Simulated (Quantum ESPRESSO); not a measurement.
# WN2 (P-6m2) in Quantum ESPRESSO: reference runs, part 2 of 2

Quantum ESPRESSO 7.5.

**3. Single point, PBE (atoms moved at random, drawn with an rms of 0.05 Å)**

Input file pw.in:

```
&CONTROL
  calculation = 'scf'
  prefix = 'pwscf'
  outdir = './tmp'
  pseudo_dir = './pseudo'
  tprnfor = .true.
  tstress = .true.
  disk_io = 'nowf'
/
&SYSTEM
  ibrav = 0
  nat = 3
  ntyp = 2
  ecutwfc = 60
  ecutrho = 480
  nbnd = 19
  occupations = 'smearing'
  smearing = 'fd'
  degauss = 0.00367493
/
&ELECTRONS
  conv_thr = 6d-10
  electron_maxstep = 120
  mixing_beta = 0.5
/
ATOMIC_SPECIES
W    183.8400 W_pbe_v1.2.uspp.F.UPF
N     14.0070 N.pbe-n-radius_5.UPF
CELL_PARAMETERS angstrom
   2.9164117219    0.0000000000    0.0000000000
  -1.4582058609    2.5256866390    0.0000000000
   0.0000000000    0.0000000000    3.9011087300
ATOMIC_POSITIONS crystal
W      0.6453770000    0.3334780000    0.4986270000
N     -0.0013090000   -0.0051730000    0.1854070000
N      0.0070770000    0.0174830000    0.8236930000
K_POINTS automatic
10 10 7 0 0 0
```

Potentials or basis: SSSP 1.3 efficiency PBE.

Command:

```console
$ OMP_NUM_THREADS=1 pw.x -in pw.in > pw.out
```

pw.out:

```text
This program is part of the open-source Quantum ESPRESSO suite
     for quantum simulation of materials; please cite
[... 6 lines left out ...]
     --------------------
     sticks:   dense  smooth     PW     G-vecs:    dense   smooth      PW
     Sum        1003     499    151                34329    12187    2043

     Using Slab Decomposition

     bravais-lattice index     =            0
     lattice parameter (alat)  =       5.5112  a.u.
     unit-cell volume          =     193.9157 (a.u.)^3
     number of atoms/cell      =            3
     number of atomic types    =            2
     number of electrons       =        24.00
     number of Kohn-Sham states=           19
     kinetic-energy cutoff     =      60.0000  Ry
     charge density cutoff     =     480.0000  Ry
     scf convergence threshold =      6.0E-10
     mixing beta               =       0.5000
     number of iterations used =            8  plain     mixing
     Exchange-correlation= PBE
                           (   1   4   3   4   0   0   0)

     celldm(1)=   5.511219  celldm(2)=   0.000000  celldm(3)=   0.000000
     celldm(4)=   0.000000  celldm(5)=   0.000000  celldm(6)=   0.000000

     crystal axes: (cart. coord. in units of alat)
               a(1) = (   1.000000   0.000000   0.000000 )
               a(2) = (  -0.500000   0.866025   0.000000 )
               a(3) = (   0.000000   0.000000   1.337640 )

     reciprocal axes: (cart. coord. in units 2 pi/alat)
               b(1) = (  1.000000  0.577350 -0.000000 )
               b(2) = (  0.000000  1.154701  0.000000 )
               b(3) = (  0.000000 -0.000000  0.747585 )

     PseudoPot. # 1 for W  read from file:
     W_pbe_v1.2.uspp.F.UPF
     Pseudo is Ultrasoft + core correction, Zval = 14.0
     Generated by new atomic code, or converted to UPF format
     Using radial grid of  923 points,  8 beta functions with:
                l(1) =   0
                l(2) =   0
                l(3) =   0
                l(4) =   1
                l(5) =   1
                l(6) =   2
                l(7) =   2
                l(8) =   3
     Q(r) pseudized with  6 coefficients,  rinner =    1.350   1.350   1.350
                                                       1.350   1.350   1.350
                                                       1.350

     PseudoPot. # 2 for N  read from file:
     N.pbe-n-radius_5.UPF
     Pseudo is Ultrasoft + core correction, Zval =  5.0
     Generated using "atomic" code by A. Dal Corso  v.5.1
     Using radial grid of 1085 points,  4 beta functions with:
                l(1) =   0
                l(2) =   0
                l(3) =   1
                l(4) =   1
     Q(r) pseudized with 0 coefficients

     atomic species   valence    mass     pseudopotential
     W                14.00   183.84000     W ( 1.00)
     N                 5.00    14.00700     N ( 1.00)

     No symmetry found

   Cartesian axes

     site n.     atom                  positions (alat units)
         1        W      tau(   1) = (   0.4786380   0.2888004   0.6669834  )
         2        N      tau(   2) = (   0.0012775  -0.0044799   0.2480078  )
         3        N      tau(   3) = (  -0.0016645   0.0151407   1.1018046  )

     number of k points=   352  Fermi-Dirac smearing, width (Ry)=  0.0037

     Number of k-points >= 100: set verbosity='high' to print them.

     Dense  grid:    34329 G-vectors     FFT dimensions: (  40,  40,  54)

     Smooth grid:    12187 G-vectors     FFT dimensions: (  27,  27,  40)

     Initial potential from superposition of free atoms

     starting charge      23.8996, renormalised to      24.0000

     negative rho (up, down):  6.377E-02 0.000E+00
     Starting wfcs are   21 randomized atomic wfcs

     Self-consistent Calculation

     iteration #  1     ecut=    60.00 Ry     beta= 0.50
     Davidson diagonalization with overlap
     ethr =  1.00E-02,  avg # of iterations =  3.7

     negative rho (up, down):  6.543E-02 0.000E+00

     total energy              =    -199.38743860 Ry
     estimated scf accuracy    <       0.51300909 Ry

     iteration #  2     ecut=    60.00 Ry     beta= 0.50
     Davidson diagonalization with overlap
     ethr =  2.14E-03,  avg # of iterations =  2.1

     negative rho (up, down):  6.699E-02 0.000E+00

     total energy              =    -199.48101727 Ry
     estimated scf accuracy    <       0.49657856 Ry

     iteration #  3     ecut=    60.00 Ry     beta= 0.50
     Davidson diagonalization with overlap
     ethr =  2.07E-03,  avg # of iterations =  1.0

     negative rho (up, down):  6.815E-02 0.000E+00

     total energy              =    -199.57654438 Ry
     estimated scf accuracy    <       0.01076609 Ry

     iteration #  4     ecut=    60.00 Ry     beta= 0.50
     Davidson diagonalization with overlap
     ethr =  4.49E-05,  avg # of iterations =  3.4

     negative rho (up, down):  6.867E-02 0.000E+00

     total energy              =    -199.57838598 Ry
     estimated scf accuracy    <       0.00095809 Ry

     iteration #  5     ecut=    60.00 Ry     beta= 0.50
     Davidson diagonalization with overlap
     ethr =  3.99E-06,  avg # of iterations =  3.4

     negative rho (up, down):  6.884E-02 0.000E+00

     total energy              =    -199.57849773 Ry
     estimated scf accuracy    <       0.00035952 Ry

     iteration #  6     ecut=    60.00 Ry     beta= 0.50
     Davidson diagonalization with overlap
     ethr =  1.50E-06,  avg # of iterations =  1.3

     negative rho (up, down):  6.885E-02 0.000E+00

     total energy              =    -199.57855474 Ry
     estimated scf accuracy    <       0.00001132 Ry

     iteration #  7     ecut=    60.00 Ry     beta= 0.50
     Davidson diagonalization with overlap
     ethr =  4.72E-08,  avg # of iterations =  3.5

     negative rho (up, down):  6.881E-02 0.000E+00

     total energy              =    -199.57855894 Ry
     estimated scf accuracy    <       0.00000071 Ry

     iteration #  8     ecut=    60.00 Ry     beta= 0.50
     Davidson diagonalization with overlap
     ethr =  2.95E-09,  avg # of iterations =  2.6

     negative rho (up, down):  6.878E-02 0.000E+00

     total energy              =    -199.57855915 Ry
     estimated scf accuracy    <       0.00000003 Ry

     iteration #  9     ecut=    60.00 Ry     beta= 0.50
     Davidson diagonalization with overlap
     ethr =  1.16E-10,  avg # of iterations =  2.4

     negative rho (up, down):  6.877E-02 0.000E+00

     total energy              =    -199.57855916 Ry
     estimated scf accuracy    <          3.9E-09 Ry

     iteration # 10     ecut=    60.00 Ry     beta= 0.50
     Davidson diagonalization with overlap
     ethr =  1.60E-11,  avg # of iterations =  3.4

     negative rho (up, down):  6.877E-02 0.000E+00

     End of self-consistent calculation

     Number of k-points >= 100: set verbosity='high' to print the bands.

     the Fermi energy is    18.2118 ev

!    total energy              =    -199.57855916 Ry
     estimated scf accuracy    <          1.2E-10 Ry
     smearing contrib. (-TS)   =      -0.00000001 Ry
     internal energy E=F+TS    =    -199.57855916 Ry

     The total energy is F=E-TS. E is the sum of the following terms:
     one-electron contribution =     -22.78775618 Ry
     hartree contribution      =      26.43582045 Ry
     xc contribution           =     -52.20634199 Ry
     ewald contribution        =    -151.02028144 Ry

     convergence has been achieved in  10 iterations

     negative rho (up, down):  6.877E-02 0.000E+00

     Forces acting on atoms (cartesian axes, Ry/au):

     atom    1 type  1   force =     0.06606714    0.01502827    0.04325139
     atom    2 type  2   force =    -0.03595721    0.01369887   -0.02464368
     atom    3 type  2   force =    -0.03010993   -0.02872714   -0.01860771

     Total force =     0.103089     Total SCF correction =     0.000012

     Computing stress (Cartesian axis) and pressure

     negative rho (up, down):  6.877E-02 0.000E+00
          total   stress  (Ry/bohr**3)                   (kbar)     P=       44.47
   0.00028355   0.00012579   0.00002799           41.71       18.50        4.12
   0.00012579   0.00024845  -0.00019189           18.50       36.55      -28.23
   0.00002799  -0.00019189   0.00037486            4.12      -28.23       55.14

=------------------------------------------------------------------------------=
   JOB DONE.
=------------------------------------------------------------------------------=
```

Wall time 3 min (1 thread of Arm Neoverse V1, shared host); peak memory 0.42 GiB.

What came out:

- Free energy: -2715.4046 eV
- Pressure: 4.4 GPa
- Largest force: 2.067 eV/Å
- Band gap on the k mesh: 1.19 eV, indirect (least direct gap 1.36 eV)

Forces in eV/Å, atoms in the order of the input:
```
W    1.699  0.386  1.112
N   -0.924  0.352 -0.634
N   -0.774 -0.739 -0.478
```

Stress tensor (GPa, compression positive):
```
 4.17  1.85  0.41
 1.85  3.65 -2.82
 0.41 -2.82  5.51
```

Levels at points of the mesh, in eV from the valence-band top:
```
            k point  band 10  band 11  band 12  band 13  band 14  band 15
 (0.00, 0.00, 0.00)    -2.37    -1.60    -0.96     1.19     1.57     3.62
(0.00, -0.50, 0.00)    -3.79    -3.05    -2.04     3.24     3.60     5.37
(0.50, -0.50, 0.00)    -3.90    -3.14    -1.93     3.30     3.60     5.33
(-0.50, 0.00, 0.00)    -3.62    -2.81    -2.28     3.25     3.48     5.57
```

Caveat: spin-orbit coupling is left out, which moves the levels of the heavy elements; an odd mesh through Γ misses points on the zone boundary, where band edges often lie.
